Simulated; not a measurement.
Calculated electrostatic potentials at the O nuclei for Al2P3H3O9

Cell: a computed structure from the Materials Project (it need not be an observed phase), taken as it stands.

Space group P6_3/m (No. 176); a = 7.9827, c = 7.1817 Å, γ = 120.00°.

```csv
site,Wyckoff,site symmetry,x,y,z
Al,4f,3..,0.6667,0.3333,0.4454
H,6h,m..,0.8354,0.0123,0.2500
P,6h,m..,0.0494,0.6866,0.2500
O17,6h,m..,0.5167,0.3785,0.2500
O21,12i,1,0.7186,0.5547,0.5713
```

One atom of each set is listed.

Level of theory: DFT, PBE, plane waves and PAW, scalar-relativistic, 420 eV cutoff, Γ-centred 4×4×4 k-points, Fermi–Dirac smearing 0.02 eV.

The potential at a nucleus is that of all electrons and the other nuclei. A higher potential binds the core electrons more strongly, so differences between sites of one element are the initial-state part of core-level shifts.

(1) Rank the O sites by the potential at the nucleus, lowest first, and give each against the lowest.
A. O21: 1 P at 1.52 Å, 1 Al at 1.84 Å, angle 146°
B. O17: 1 P at 1.56 Å, 2 Al at 1.99 Å

## Answers

(1) A (0.00 V), B (0.45 V).

Cost: the run behind this (34 atoms in its input) needed 73 s of wall time on one thread of Arm Neoverse V1. The command was `dft run input.yaml --threads 1 --pin off --max-ram 2560MiB --backend cpu --events-out ev --progress --plain --runs-dir out`. The host was shared, so the time is rough. The program was a development build.
